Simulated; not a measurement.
# Phonon-limited resistivity of Sn2Pt (computed with an electronic-structure code)

Space group Fm-3m (No. 225), 3 atoms in the cell of the first input below: a = 4.634 Å, b = 4.634 Å, c = 4.634 Å, α = 60.00°, β = 60.00°, γ = 60.00°.

The structure is a measured one, not always of the ambient phase, relaxed without spin–orbit coupling to zero pressure (pressure 0.0 GPa with this functional, without spin–orbit coupling). Functional: PBE.

Input:

```yaml
crystal:
  lattice:
    - [0.0, 3.2764849999, 3.2764849999]
    - [3.2764849999, 0.0, 3.2764849999]
    - [3.2764849999, 3.2764849999, 0.0]
  atoms:
    - { symbol: Sn, position: [0.25, 0.25, 0.25] }
    - { symbol: Sn, position: [0.75, 0.75, 0.75] }
    - { symbol: Pt, position: [0.0, 0.0, 0.0] }
basis:
  ecutwfc: 420
  ecutrho_ratio: 4
kpoints:
  mp_grid: { grid: [10, 10, 10] }
hamiltonian:
  xc: pbe
scf:
  occupations: { method: methfessel_paxton, width: 0.2 }
output: {}
phonons:
  supercell: [2, 2, 2]
  qpath:
    path:
      - [[0.0, 0.0, 0.0], [0.5, 0.0, 0.5], [0.625, 0.25, 0.625]]
      - [[0.375, 0.375, 0.75], [0.0, 0.0, 0.0], [0.5, 0.5, 0.5], [0.5, 0.25, 0.75], [0.5, 0.0, 0.5]]
    npoints: 6
  electrical_resistivity: { mesh: [20, 20, 20], temperatures: [50, 100, 200, 300, 500] }
  superconductivity: { mesh: [20, 20, 20], eliashberg_equations: false }
```

```bash
dft run input.yaml --threads 8 --pin off --max-ram 15360MiB --backend cpu --events-out ev --progress --plain --runs-dir out
```

Time: 3.1 min on 8 threads of Intel(R) Xeon(R) Platinum 8259CL CPU @ 2.50GHz (Skylake/Cascade Lake), with other jobs on the host, peak memory 6 GiB.

λ_tr,xx from the finest mesh down: 0.376, 0.381, 0.480. The next coarser mesh moves the resistivity at 300 K by 9 % along the axis that moves most.

The run gives λ_tr,xx = 0.376 and a Drude plasma energy ħω_p,xx = 5.80 eV.

Q: Estimate the resistivity along x at 300 K from the high-temperature formula.

A: ħ/τ = 2π λ_tr k_B T = 0.0611 eV and ρ = 1/(ε0 ω_p² τ) = 13.50 μΩ cm. The Boltzmann solution gives 13.14 μΩ cm, so the estimate is 3 % high, which is less than the mesh moves the solution along x.

| T (K) | ρ_xx (μΩ cm) | ρ_zz (μΩ cm) | formula, xx | R_H, field along x, y or z (10⁻¹¹ m³/C) |
| --- | --- | --- | --- | --- |
| 50 | 1.33 | 1.33 | 2.25 | 32.5 |
| 100 | 3.86 | 3.86 | 4.50 | 24.9 |
| 200 | 8.58 | 8.58 | 9.00 | 22.4 |
| 300 | 13.14 | 13.14 | 13.50 | 22 |
| 500 | 22.17 | 22.17 | 22.51 | 21.8 |

At 300 K the next coarser mesh moves R_H by up to 11 %.

At 50 K the solution is 0.59 times the linear formula, and at 500 K 0.99 times. The formula is meant for temperatures above the phonon energies and for bands that vary little within k_B T.

Caveats: melting below the highest temperature wasn't checked; no spin-orbit coupling, which matters for these elements; not converged in the fine mesh; small supercell, couplings not converged in it.

The resistivity is nearly linear in temperature from 200 K upwards and falls below the linear formula on cooling, to 1.33 against 2.25 μΩ cm at 50 K. This is the usual Bloch–Grüneisen behaviour: once the thermal energy drops below that of the phonons that scatter through large angles, their population freezes out, and the remaining long-wavelength modes relax the current poorly. The heavy atoms keep the phonon energies low, which probably explains why the classical regime is reached below room temperature. The equal xx and zz values follow from cubic symmetry and don't imply a spherical Fermi surface.

The positive Hall coefficient suggests that hole-like parts of the Fermi surface dominate the Hall response, but in a multiband metal it doesn't give a carrier density. Its levelling off on heating is expected when scattering rates across the Fermi surface all grow in proportion to temperature, so that their ratios stay fixed. In a real sample, defect scattering would add a residual resistivity and could alter the low-temperature Hall coefficient.
